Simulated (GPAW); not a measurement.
# ZnS (F-43m) in GPAW: further runs, part 3 of 3

GPAW 26.7.0. Earlier steps stand in the parts before.

## 5. Phonons, AM05

Input file run.py:

```python
import json
import numpy as np
from ase import Atoms
from ase.constraints import FixSymmetry
from ase.filters import FrechetCellFilter
from ase.io import read, write
from ase.optimize import BFGS
from phonopy import Phonopy
from phonopy.structure.atoms import PhonopyAtoms
from gpaw import GPAW, PW, setup_paths

setup_paths.insert(0, '.')

atoms = read('ZnS.xyz')

calc = GPAW(mode=PW(600),
            xc='AM05',
            kpts={'size': (9, 9, 9), 'gamma': True},
            occupations={'name': 'fermi-dirac', 'width': 0.05},
            nbands=18,
            convergence={'density': 1e-06, 'eigenstates': 1e-09},
            maxiter=150,
            txt='gpaw.txt')
atoms.calc = calc
atoms.set_constraint(FixSymmetry(atoms))
BFGS(FrechetCellFilter(atoms), trajectory='relax.traj', logfile='-').run(fmax=0.005, steps=40)
atoms.set_constraint()
energy = atoms.get_potential_energy()
forces = atoms.get_forces()
stress = atoms.get_stress()
calc.write('gs.gpw')
write('result.traj', atoms)
print('Cell:', atoms.cell.cellpar().round(4))
print(atoms.get_scaled_positions().round(5))

def force_constants(scale):
    unit = PhonopyAtoms(symbols=atoms.get_chemical_symbols(), cell=atoms.cell[:] * scale**(1 / 3),
                        scaled_positions=atoms.get_scaled_positions())
    ph = Phonopy(unit, supercell_matrix=np.diag([1, 1, 1]), primitive_matrix=np.eye(3), symprec=1e-4)
    ph.generate_displacements(distance=0.03)
    forces = []
    for i, sc in enumerate(ph.supercells_with_displacements):
        a = Atoms(sc.symbols, cell=sc.cell, scaled_positions=sc.scaled_positions, pbc=True)
        c = GPAW(mode=PW(510),
                 xc='AM05',
                 kpts={'size': (9, 9, 9), 'gamma': True},
                 occupations={'name': 'fermi-dirac', 'width': 0.05},
                 nbands=18,
                 convergence={'density': 1e-06, 'eigenstates': 1e-09},
                 maxiter=150,
                 txt=f'disp-{scale:.3f}-{i:02d}.txt')
        a.calc = c
        f = a.get_forces()
        forces.append(f - f.mean(axis=0))
        print(f'displacement {i}: drift', f.mean(axis=0).round(5), flush=True)
    ph.forces = forces
    ph.produce_force_constants()
    ph.symmetrize_force_constants()
    return ph

qpoints = [[0.0, 0.0, 0.0]]
results = {}
for scale in [1.0]:
    ph = force_constants(scale)
    ph.run_qpoints(qpoints)
    nu = ph.qpoints.frequencies * 33.35641  # THz to cm^-1
    results[f'{scale:.3f}'] = nu.tolist()
    for qp, f in zip(qpoints, nu):
        print(scale, np.round(qp, 4), f.round(2))
json.dump(results, open('phonons.json', 'w'))
```

Input file ZnS.xyz:

```xyz
2
Lattice="0.0000000000 2.7020000000 2.7020000000 2.7020000000 0.0000000000 2.7020000000 2.7020000000 2.7020000000 0.0000000000" Properties=species:S:1:pos:R:3 pbc="T T T"
Zn     4.0530000000      4.0530000000      4.0530000000
S      0.0000000000      0.0000000000      0.0000000000
```

Potentials or basis: PAW data sets generated in the run's folder for this functional, pw.

Launch:

```console
> gpaw-setup -f AM05 S Zn
> OMP_NUM_THREADS=1 python run.py
```

gpaw.txt:

```text
__  _  _
 | _ |_)|_||  |
 |__||  | ||/\| - 26.7.0

Input parameters:
  mode=PW(ecut=600.0),
  convergence={'density': 1e-06, 'eigenstates': 1e-09},
  kpts=MonkhorstPack(size=(9, 9, 9), gamma=True),
  maxiter=150,
  nbands=18,
  occupations=Occupations(name='fermi-dirac', width=0.05),
  xc=XC(name='AM05')

Diagonalizing LCAO Hamiltonian
Converting LCAO to pw mode

                    Zn

       S

Atoms  # Å, Bohr magnetons
|   | symbol |        x |        y |        z |    initial magnetic moments |
|---|--------|----------|----------|----------|-----------------------------|
| 0 |     Zn | 4.053000 | 4.053000 | 4.053000 | ( 0.0000,  0.0000,  0.0000) |
| 1 |      S | 0.000000 | 0.000000 | 0.000000 | ( 0.0000,  0.0000,  0.0000) |

Unit cell  # Å
| periodic |        x |        y |        z |  lengths |    angles |
|----------|----------|----------|----------|----------|-----------|
|      yes | 0.000000 | 2.702000 | 2.702000 | 3.821205 | 60.000000 |
|      yes | 2.702000 | 0.000000 | 2.702000 | 3.821205 | 60.000000 |
|      yes | 2.702000 | 2.702000 | 0.000000 | 3.821205 | 60.000000 |

Number of symmetries: 24
Symmetry operations  # r_c * U_cc + t_c -> r_c
|    | kind |            matrix            |
|----|------|------------------------------|
|  0 |  E   |  1, 0, 0,  0, 1, 0,  0, 0, 1 |
|  1 |  σ   |  1, 0, 0,  0, 0, 1,  0, 1, 0 |
|  2 |  σ   |  1, 0,-1,  0, 1,-1,  0, 0,-1 |
|  3 |  C3  |  1, 0,-1,  0, 0,-1,  0, 1,-1 |
|  4 |  C3  |  1,-1, 0,  0,-1, 1,  0,-1, 0 |
|  5 |  σ   |  1,-1, 0,  0,-1, 0,  0,-1, 1 |
|  6 |  σ   |  0, 1, 0,  1, 0, 0,  0, 0, 1 |
|  7 |  C3  |  0, 1, 0,  0, 0, 1,  1, 0, 0 |
|  8 |  C2  |  0, 1,-1,  1, 0,-1,  0, 0,-1 |
[... 147 lines left out ...]
SCF iterations
|iter     | |      energy | eigst |  dens |
|---------|-|-------------|-------|-------|
|iter:   1| |   -7.543098 | -0.10 |       |
|iter:   2| |   -7.460468 | -1.81 | -1.20 |
|iter:   3| |   -7.187468 | -1.54 | -1.24 |
|iter:   4| |   -7.186926 | -2.69 | -1.80 |
|iter:   5| |   -7.188216c| -3.70 | -2.25 |
|iter:   6| |   -7.188226c| -4.57 | -3.09 |
|iter:   7| |   -7.188256c| -5.34 | -3.50 |
|iter:   8| |   -7.188262c| -5.70 | -3.93 |
|iter:   9| |   -7.188262c| -8.25 | -4.89 |
|iter:  10| |   -7.188262c| -8.96 | -5.33 |
|iter:  11| |   -7.188262c| -9.93c| -6.28c|

Converged in 11 steps
[... 292 lines left out ...]
No difference between direct/indirect transitions

Stress tensor  # eV/Ang^3
|         x |        y |         z |
|-----------|----------|-----------|
|  0.006582 | 0.000000 | -0.000000 |
|  0.000000 | 0.006582 |  0.000000 |
| -0.000000 | 0.000000 |  0.006582 |

Forces  # eV/Ang
|       x |        y |       z |
|---------|----------|---------|
| 0.00000 | -0.00000 | 0.00000 |  # Zn   0
| 0.00000 | -0.00000 | 0.00000 |  # S    1

Interpolating wave functions to new cell

                    Zn

       S

Atoms  # Å, Bohr magnetons
|   | symbol |         x |         y |         z |    initial magnetic moments |
|---|--------|-----------|-----------|-----------|-----------------------------|
| 0 |     Zn |  4.028732 |  4.028732 |  4.028732 | ( 0.0000,  0.0000,  0.0000) |
| 1 |      S | -0.000000 | -0.000000 | -0.000000 | ( 0.0000,  0.0000,  0.0000) |

Unit cell  # Å
| periodic |         x |         y |         z |  lengths |    angles |
|----------|-----------|-----------|-----------|----------|-----------|
|      yes | -0.000000 |  2.685821 |  2.685821 | 3.798325 | 60.000000 |
|      yes |  2.685821 | -0.000000 |  2.685821 | 3.798325 | 60.000000 |
|      yes |  2.685821 |  2.685821 | -0.000000 | 3.798325 | 60.000000 |

Number of symmetries: 24
Symmetry operations  # r_c * U_cc + t_c -> r_c
|    | kind |            matrix            |
|----|------|------------------------------|
|  0 |  E   |  1, 0, 0,  0, 1, 0,  0, 0, 1 |
|  1 |  σ   |  1, 0, 0,  0, 0, 1,  0, 1, 0 |
|  2 |  σ   |  1, 0,-1,  0, 1,-1,  0, 0,-1 |
|  3 |  C3  |  1, 0,-1,  0, 0,-1,  0, 1,-1 |
|  4 |  C3  |  1,-1, 0,  0,-1, 1,  0,-1, 0 |
|  5 |  σ   |  1,-1, 0,  0,-1, 0,  0,-1, 1 |
|  6 |  σ   |  0, 1, 0,  1, 0, 0,  0, 0, 1 |
|  7 |  C3  |  0, 1, 0,  0, 0, 1,  1, 0, 0 |
|  8 |  C2  |  0, 1,-1,  1, 0,-1,  0, 0,-1 |
[... 147 lines left out ...]
SCF iterations
|iter     | |      energy | eigst |  dens |
|---------|-|-------------|-------|-------|
|iter:   1| |   -7.197641 | -1.53 |       |
|iter:   2| |   -7.196403 | -3.61 | -2.10 |
|iter:   3| |   -7.190988c| -3.62 | -2.14 |
|iter:   4| |   -7.190858c| -4.65 | -2.93 |
|iter:   5| |   -7.190850c| -5.76 | -3.34 |
|iter:   6| |   -7.190849c| -6.14 | -3.87 |
|iter:   7| |   -7.190850c| -7.22 | -4.36 |
|iter:   8| |   -7.190850c| -8.13 | -5.04 |
|iter:   9| |   -7.190850c| -9.44c| -5.61 |
|iter:  10| |   -7.190850c|-10.65c| -6.74c|

Converged in 10 steps
Energy contributions relative to reference atoms: (reference = -59620.224174)

Energy contributions:
  Kinetic:           9.868318
  Coulomb:          -8.251350
  Zero:              0.040047
  External:          0.000000
  Xc:               -8.847865
  Entropy:          -0.000000
  Spinorbit:         0.000000
  ----------------------------
  Free energy:      -7.190850
  Extrapolated:     -7.190850
[... 26 lines left out ...]
Gap: 2.169 eV
Transition (v -> c):
  (s=0, k=0, n=8, [0.00, 0.00, 0.00]) -> (s=0, k=0, n=9, [0.00, 0.00, 0.00])
No difference between direct/indirect transitions

Stress tensor  # eV/Ang^3
|         x |         y |         z |
|-----------|-----------|-----------|
| -0.000154 | -0.000000 |  0.000000 |
| -0.000000 | -0.000154 |  0.000000 |
|  0.000000 |  0.000000 | -0.000154 |

Forces  # eV/Ang
|        x |       y |        z |
|----------|---------|----------|
|  0.00000 | 0.00000 |  0.00000 |  # Zn   0
| -0.00000 | 0.00000 | -0.00000 |  # S    1

# Writing to gs.gpw (mode='')
```

stdout:

```text
Step          Energy          fmax
BFGS:    0       -7.188262        0.159740
BFGS:    1       -7.189191        0.129391
BFGS:    2       -7.190850        0.002989
Cell: [ 3.7983  3.7983  3.7983 60.     60.     60.    ]
[[0.75 0.75 0.75]
 [0.   0.   0.  ]]
displacement 0: drift [-0.  0.  0.]
displacement 1: drift [0. 0. 0.]
1.0 [0. 0. 0.] [ -0.     0.     0.   277.94 277.94 277.94]
```

disp-1.000-00.txt:

```text
__  _  _
 | _ |_)|_||  |
 |__||  | ||/\| - 26.7.0

Input parameters:
  mode=PW(ecut=510.0),
  convergence={'density': 1e-06, 'eigenstates': 1e-09},
  kpts=MonkhorstPack(size=(9, 9, 9), gamma=True),
  maxiter=150,
  nbands=18,
  occupations=Occupations(name='fermi-dirac', width=0.05),
  xc=XC(name='AM05')
[... 198 lines left out ...]
|          3 |        -2.528 |     2.000 |
|          4 |        -2.045 |     2.000 |
|          5 |        -2.045 |     2.000 |
[... 10 lines left out ...]
|         16 |        18.397 |     0.000 |
|         17 |        18.464 |     0.000 |

Gap: 2.146 eV
Transition (v -> c):
  (s=0, k=0, n=8, [0.00, 0.00, 0.00]) -> (s=0, k=0, n=9, [0.00, 0.00, 0.00])
No difference between direct/indirect transitions

Forces  # eV/Ang
|        x |        y |        z |
|----------|----------|----------|
| -0.01087 | -0.12965 | -0.12965 |  # Zn   0
|  0.01087 |  0.12965 |  0.12965 |  # S    1
```

What came out:

```yaml
Free_energy: -7.1908 eV
Relaxed_volume: 19.37 Å³/atom
Relaxed_cell: a = 3.798 Å, b = 3.798 Å, c = 3.798 Å, α = 60.00°, β = 60.00°, γ = 60.00°
Space_group_after_relaxing_to_0.05_Å: F-43m (No. 216)
Pressure_after_relaxing: 0.0 GPa
Band_gap_on_the_k_mesh: 2.17 eV, direct
Highest_phonon_frequency_at_Γ_LO-TO_splitting_left_out: 278 cm⁻¹
```

Final structure:
```xyz
2
Lattice="0.0000 2.6858 2.6858 2.6858 0.0000 2.6858 2.6858 2.6858 0.0000" Properties=species:S:1:pos:R:3 pbc="T T T"
Zn    4.0287    4.0287    4.0287
S     0.0000    0.0000    0.0000
```

Phonon frequencies in cm⁻¹ (negative: imaginary):
| q point | frequencies |
| --- | --- |
| (0.000, 0.000, 0.000) | 0 0 0 278 278 278 |

Caveat: the cutoff is short for stress and forces, so pressures can be off by a GPa or more; the LO-TO splitting is left out.

## 6. Summary

```csv
task,level,potentials or basis,cell,k mesh,cutoff (eV),maxiter,random start of the orbitals,convergence,supercell,supercell k mesh,other keys,gap on the mesh (eV),pressure (GPa)
equation of state,M06-L,"GPAW PAW data sets (gpaw-data 1.2.1), pw",as given,7 × 7 × 7,600,150,-,-,-,-,-,-,-
equation of state,r2SCAN+D4,"GPAW PAW data sets (gpaw-data 1.2.1), pw",as given,7 × 7 × 7,600,150,-,-,-,-,-,-,-
phonons,PBE+D3,"GPAW PAW data sets (gpaw-data 1.2.1), newer versions, pw",relaxed,9 × 9 × 9,510,75,yes,density=1e-06 eigenstates=1e-09,1 × 1 × 1,9 × 9 × 9,"several, not listed",2.17,0.0
phonons,AM05,"PAW data sets generated in the run's folder for this functional, pw",relaxed,9 × 9 × 9,510,150,-,density=1e-06 eigenstates=1e-09,1 × 1 × 1,9 × 9 × 9,-,2.17,0.0
```

Alike in all rows: no spin polarisation; smearing fermi-dirac 0.05 eV.

Caveats: the PAW data sets were made with another functional, which shifts forces and pressure a little (some runs); the cutoff is short for stress and forces, so pressures can be off by a GPa or more (some runs); the LO-TO splitting is left out (some runs).

Absolute energies hang on the potentials; compare differences alone.

## 7. How close it comes

Step 5. Against the measured gap of ZnS, 3.85 eV (direct; 19 K; quoted in “Electronic, vibrational, and thermodynamic properties of ZnS (zincblende and rocksalt structure)”, 2009, arxiv:0911.5022), the calculated 2.17 eV is off by -1.68 eV. The value is that of AM05, without temperature or zero-point motion. Semilocal functionals fall short of measured gaps as a rule.
